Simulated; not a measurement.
Crystal: HfPd.

```
Hf Pd
1.0
     3.30558    0.00000    0.00000
     0.00000    3.30558    0.00000
     0.00000    0.00000    3.30558
Hf Pd
1 1
Direct
  0.00000 0.00000 0.00000
  0.50000 0.50000 0.50000
```

The cell comes from a database or a generator and needn't be the stable form of this composition.

| Item | Value |
| --- | --- |
| Program | unnamed code |
| Task | relaxation of cell and atoms |
| Functional | BLYP |
| Potentials or basis | all-electron LAPW, scalar-relativistic |
| Basis error allowed | 0.001 eV/atom |
| k mesh | 8 × 8 × 8 |
| Occupations | fermi-dirac, width 0.05 eV |
| Spin | no spin polarisation |

At the start: volume 18.06 Å³/atom.

Task: How do energy, volume and symmetry change on relaxing?

Result: Over 5 steps the energy falls by 34.0 meV/atom and the volume is 19.23 Å³/atom (+6.5 %); space group Pm-3m (No. 221, to 0.05 Å).

The path:
```
step  energy change (eV)  largest force (eV/Å)  volume (Å³)
   1              0.0000                0.0000        36.12
   2             -0.0667                0.0000        38.79
   3             -0.0680                0.0000        38.48
   4             -0.0680                0.0000        38.45
   5             -0.0680                0.0000        38.45
```

Final structure:
```yaml
crystal:
  lattice:
    - [3.37520, 0.00000, 0.00000]
    - [0.00000, 3.37520, 0.00000]
    - [0.00000, 0.00000, 3.37520]
  atoms:
    - { symbol: Hf, position: [0.00000, 0.00000, 0.00000] }
    - { symbol: Pd, position: [0.50000, 0.50000, 0.50000] }
```

The BLYP cell relaxation behind this (2 atoms in its input) took 53 s of wall time on one thread of Intel Xeon 6975P-C (Granite Rapids), with a peak memory of 0.39 GiB. Launch command: `dft run input.yaml --threads 1 --pin off --max-ram 3072MiB --backend cpu --events-out ev --progress --plain --runs-dir out`. The host was shared with other jobs. The program was a development build.
